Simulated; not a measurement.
Set up this calculation, as the native input.

```yaml
Task: single point
Functional: PBE
Potentials_or_basis: built-in PAW
Cutoff: "420 eV (not typed: the program's choice for these potentials)"
k_mesh: 6 × 6 × 6
Occupations: fermi-dirac, width 0.05 eV
Spin: non-collinear spin, random start
Starting_moments: "[[-0.515, 2.753, -2.981], [0.0, -0.0, -0.0]] μB"
```

GdCu:

```
Gd Cu
1.0
     3.50200    0.00000    0.00000
     0.00000    3.50200    0.00000
     0.00000    0.00000    3.50200
Gd Cu
1 1
Direct
  0.50000 0.50000 0.50000
  0.00000 0.00000 0.00000
```

The input as run:

input.yaml

```yaml
crystal:
  lattice:
    - [3.502, 0.0, 0.0]
    - [0.0, 3.502, 0.0]
    - [0.0, 0.0, 3.502]
  atoms:
    - { symbol: Gd, position: [0.5, 0.5, 0.5], spin: 4.09, spin_axis: [-0.515, 2.753, -2.981] }
    - { symbol: Cu, position: [0.0, 0.0, 0.0] }
hamiltonian:
  xc: pbe
  pseudopotentials: { kind: paw }
magnetization:
  noncollinear: true
  spin_orbit: false
kpoints:
  mp_grid: { grid: [6, 6, 6] }
scf:
  occupations: { method: fermi_dirac, width: 0.05 }
output:
  forces: true
  stress: true
  eigenvalues: true
```

Potentials or basis: built-in PAW.

Command:

```console
$ dft run input.yaml --threads 2 --pin off --max-ram 5632MiB --backend cpu --events-out ev --progress --plain --runs-dir out
```

Results of the run:

- Pressure: 0.9 GPa
- Band gap on the k mesh: none (metal or under the smearing width)
- Net moment: 7.03 μB per cell
- Absolute moment: 7.06 μB per cell

Caveat: spin-orbit coupling is left out, which moves the levels of the heavy elements; without U or exact exchange the f levels are misplaced, which can close gaps and shift moments and volumes.

Wall time 5.8 s on 2 threads of Intel(R) Xeon(R) Platinum 8259CL CPU @ 2.50GHz (Skylake/Cascade Lake) (shared host), peak memory 0.46 GiB.
